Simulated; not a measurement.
The system is LaP.

```xyz
2
Lattice="0.0000 3.0125 3.0125 3.0125 0.0000 3.0125 3.0125 3.0125 0.0000" Properties=species:S:1:pos:R:3 pbc="T T T"
La    0.0000    0.0000    0.0000
P     3.0125    3.0125    3.0125
```

Base run:

| Item | Value |
| --- | --- |
| Program | unnamed code |
| Functional | PBEsol |
| Potentials or basis | all-electron LAPW, scalar-relativistic |
| Cutoff | 152 eV (chosen from the basis error) |
| Basis error allowed | 0.001 eV/atom |
| k mesh | 8 × 8 × 8 |
| Occupations | fermi-dirac, width 0.05 eV |
| Spin | no spin polarisation |

Its results: pressure -1.7 GPa.

Problem. The run is repeated on the same cell with these changes: functional from PBEsol to LDA. What comes out?

Solution. Pressure -3.2 GPa.

LDA binds more tightly than PBEsol, so the same cell stands under less pressure.

Wall time of the runs with 2 atoms in the input: PBEsol band structure, 5.1 s; LDA band structure, 5.2 s. They ran on 2 threads of Arm Neoverse V1. Each time covers all that its run computed. The hosts were shared with other jobs. The program was a development build.
